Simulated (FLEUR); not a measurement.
ScCd:

```xyz
2
Lattice="3.5263 0.0000 0.0000 0.0000 3.5263 0.0000 0.0000 0.0000 3.5263" Properties=species:S:1:pos:R:3 pbc="T T T"
Cd    0.0000    0.0000    0.0000
Sc    1.7631    1.7631    1.7631
```

The cell comes from a database or a generator and needn't be the stable form of this composition.

| Property | Result |
| --- | --- |
| Program | FLEUR MaX-R8.1 (later development tree) |
| Task | single point |
| Functional | PBE |
| Potentials or basis | all-electron |
| Basis | FLAPW |
| Kmax | 4.12 1/bohr |
| k mesh | 8 × 8 × 8 |
| Occupations | fermi-dirac, width 0.05 eV |
| Spin | no spin polarisation |
| Gmax | 12.8 1/bohr |
| Muffin-tin radii | Cd 2.66, Sc 2.38 bohr |
| lmax | Cd 11, Sc 10 |
| Local orbitals a species | Cd 5, Sc 5 |
| Max iterations | 60 |
| Mixing factor | 0.05 |
| Mixer | Anderson |
| Mixer history | 15 |
| Density convergence | 1e-05 me/bohr^3 |

On this cell: largest force zero by symmetry; band gap on the k mesh none (metal or under the smearing width).

The same run follows on a disturbed copy (atoms moved at random, drawn with an rms of 0.05 Å):

```
CELL_PARAMETERS angstrom
3.52626 0.00000 0.00000
0.00000 3.52626 0.00000
0.00000 0.00000 3.52626
ATOMIC_POSITIONS crystal
Cd 0.00858 0.00888 0.00529
Sc 0.50204 0.51411 0.50835
```

Problem. What does the disturbed cell give?

Solution. The energy (extrapolated to zero smearing) moves by +0.9 meV/atom; largest force 0.110 eV/Å; band gap on the k mesh none (metal or under the smearing width).

Forces in eV/Å, atoms in the order of the input:
```
Cd  -0.081  0.065  0.038
Sc   0.081 -0.065 -0.038
```

Of two timed runs behind this (PBE single point; inputs of 2 atoms), the shorter took 66 s of wall time and the longer 28 min, on one thread of Arm Neoverse V1. Launch command: `inpgen -f crystal.txt -profile fastHighL; fleur_MPI`. The hosts were shared, so the times are rough.
